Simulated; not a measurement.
Equilibrium volume of Au by functional

```
Au
1.0
     0.00000    2.04550    2.04550
     2.04550    0.00000    2.04550
     2.04550    2.04550    0.00000
Au
1
Direct
  0.00000 0.00000 0.00000
```

The cell comes from COD entry 9013036, which wasn't checked; take it as a given geometry. It was measured hot, at 574 K.

Spin–orbit coupling is left out, though it moves levels of the heavy atoms by tenths of an eV or more.

All-electron LAPW, scalar-relativistic.

Numerical set-up: a Γ-centred 14×14×14 k mesh, Fermi–Dirac smearing of 0.08 eV, basis error target 0.25 meV/atom, no spin polarisation.

With PBE, a Birch–Murnaghan fit over five volumes gives V0 = 17.96 Å³/atom, B0 = 139.7 GPa and B0′ = 6.02. At the listed cell (17.12 Å³/atom) the functionals give these pressures:

```csv
functional,P (GPa)
PBE,7.80
LDA,-5.68
PBEsol,-1.05
r²SCAN,4.00
```

Problem. Taking the stiffness at this cell, B = B0 + B0′P = 186.7 GPa, to hold for all functionals, estimate each one's zero-pressure volume for this shape.

Solution. Murnaghan's form from the cell, V0 = V (1 − B0′P/B)^(−1/B0′), gives LDA 16.65, PBEsol 17.02, r²SCAN 17.51 Å³/atom, against 17.96 for PBE; in length, LDA -2.5 %, PBEsol -1.8 %, r²SCAN -0.8 % from PBE. Each functional's own stiffness differs, by 20 to 30 % at times, and the shifts of volume are uncertain by as much.

Problem. A second r²SCAN run at V/V(cell) = 1.04 gives -2.17 GPa. Use both r²SCAN points to improve its estimate.

Solution. The mean modulus over that step is −ΔP/Δln V = 157 GPa. A Murnaghan curve with the same B0′ through both points has B0 = 152 GPa and V0 = 17.54 Å³/atom, which confirms the first estimate of 17.51.

Cost: 9 timed runs behind this took 13 to 24 s of wall time each (median 18 s), on one thread of Arm Neoverse V1 or Arm Neoverse V2. Launch command: `dft run input.yaml --threads 1 --pin off --max-ram 2048MiB --backend cpu --events-out ev --progress --plain --runs-dir out`. The hosts were shared, so the times are rough. The program was a development build.
